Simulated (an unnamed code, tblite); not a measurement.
## A script for ZnSiAs2 (GFN2-xTB)

These are simulated results from tblite 0.8.0, not measurements. The cell began as a database structure and was relaxed with r2SCAN in plane waves (unnamed code). It may be hypothetical. All runs are without spin polarisation.

Space group I-42d (No. 122), tetragonal; a = 5.604 Å, c = 10.930 Å in the conventional setting, 21.46 Å³ an atom. Around Zn lie 4 As at 2.45 Å; around Si lie 4 As at 2.37 Å; around As lie 2 Si at 2.37 Å and 2 Zn at 2.45 Å.

tblite solves periodic systems at the zone centre alone, so the script builds a cluster of 2×2×1 conventional cells (64 atoms), which folds in a coarse mesh of k points.

run.py reads:

```python
import json
from ase import Atoms
from ase.build import make_supercell
from ase.units import Bohr, GPa, Hartree
from tblite.interface import Calculator

atoms = Atoms(['Zn', 'Zn', 'Si', 'Si', 'As', 'As', 'As', 'As'],
              cell=[[-2.80220156, 2.80220156, 5.46498475], [2.80220156, -2.80220156, 5.46498475], [2.80220156, 2.80220156, -5.46498475]],
              scaled_positions=[[0.0, 0.0, 0.0], [0.75, 0.25, 0.5], [0.5, 0.5, 0.0], [0.25, 0.75, 0.5], [0.875, 0.862141394, 0.487141394], [0.137858606, 0.625, 0.012858606], [0.612141394, 0.125, 0.987141394], [0.375, 0.387858606, 0.512858606]],
              pbc=True)
cluster = make_supercell(atoms, [[0, 2, 2], [2, 0, 2], [1, 1, 0]])
calc = Calculator('GFN2-xTB', cluster.numbers, cluster.positions / Bohr, lattice=cluster.cell[:] / Bohr, periodic=cluster.pbc)
calc.set('temperature', 0.02 / Hartree)
calc.set('max-iter', 150)
res = calc.singlepoint()
levels = res.get('orbital-energies') * Hartree
nv = round(res.get('orbital-occupations').sum() / 2)
cells = len(cluster) // len(atoms)
out = {'energy_per_cell': res.get('energy') * Hartree / cells, 'homo': levels[nv - 1], 'lumo': levels[nv],
       'stress': (-res.get('virial') * Hartree / cluster.get_volume() / GPa).tolist(), 'charges': res.get('charges')[:len(atoms)].tolist(), 'electrons': 2 * nv / cells}
json.dump(out, open('results.json', 'w'))
for key, value in out.items():
    print(key, value)
```

Command: `python run.py`.

What it printed:

```
------------------------------------------------------------
  cycle        total energy    energy error   density error
------------------------------------------------------------
      1     -102.1470968401  -1.0258678E+02   3.6351685E-01
      2     -104.2261139550  -2.0790171E+00   7.3864867E-01
      3     -111.9518737985  -7.7257598E+00   3.8484629E-01
      4     -110.1767493082   1.7751245E+00   3.7915388E-01
      5     -112.2189871920  -2.0422379E+00   1.9722542E-01
      6     -113.1913001319  -9.7231294E-01   6.6868779E-02
      7     -113.2774140642  -8.6113932E-02   3.1659804E-02
      8     -113.3120466853  -3.4632621E-02   7.6943652E-03
      9     -113.3112008597   8.4582558E-04   7.5352916E-03
     10     -113.3129373625  -1.7365028E-03   2.1395794E-03
     11     -113.3130216596  -8.4297138E-05   1.3519835E-03
     12     -113.3130485313  -2.6871696E-05   5.5499781E-04
     13     -113.3130488965  -3.6518834E-07   3.3394954E-04
     14     -113.3130500730  -1.1765222E-06   1.7603251E-04
     15     -113.3130507409  -6.6789930E-07   7.0270683E-05
     16     -113.3130508192  -7.8287385E-08   3.7418033E-05
     17     -113.3130508264  -7.2203363E-09   3.5018642E-05
     18     -113.3130508221   4.3349644E-09   3.2527591E-05
     19     -113.3130508230  -8.5475449E-10   1.4621260E-05
------------------------------------------------------------

energy_per_cell -385.42564594281265
homo -8.72001477040675
lumo -6.851102300763555
stress [[3.9033216801169517, -2.381444449874581e-07, 4.503080583286335e-06], [-2.3814444519738686e-07, 3.90331712135064, 5.657643522344221e-06], [4.503080583185427e-06, 5.657643522235767e-06, 3.786785697025322]]
charges [0.020563233479165444, 0.020590009949012833, 0.35527569349476024, 0.3553103914910959, -0.18796096688827174, -0.1879381406870254, -0.18794651235247176, -0.18793596031652945]
electrons 32.0
```

The cycle table is in hartree for the whole cluster, and the lines after it are in eV (the energy for one cell). The printed stress is in GPa and positive in compression, and the pressure is its mean diagonal.

GFN2-xTB gives a gap of 1.87 eV. On the same cell, plane-wave PBE (unnamed code, 6×6×6 k points and the special points) gives a gap of 1.15 eV and r2SCAN a gap of 1.43 eV; on shared hosts these took about 37 and 74 core-seconds on the 8-atom cell. Semilocal gaps usually lie below measured ones. xTB was fitted to molecules, so gaps, charges and pressures of solids can be far off, and the gap also depends on the size of the cluster.

The same script was run on cells scaled at fixed shape and fractional coordinates:

```
volume (Å³/atom)  energy (meV/atom)  pressure (GPa, positive in compression)  gap (eV)
           18.88              144.3                                    15.52      1.85
           20.17               49.2                                     8.62      1.87
           21.46                0.0                                     3.86      1.87
           22.74              -17.1                                     0.53      1.85
           24.03              -11.3                                    -1.92      1.82
```

A Birch-Murnaghan fit puts the minimum at 23.00 Å³/atom, 7.2 % above the given cell, with a bulk modulus of 47 GPa at fixed shape.

xTB was fitted mostly to molecules, and a small cluster samples few k points, so gaps, pressures and kinks along a curve can be far from a solid's.

Spin-orbit coupling is left out.
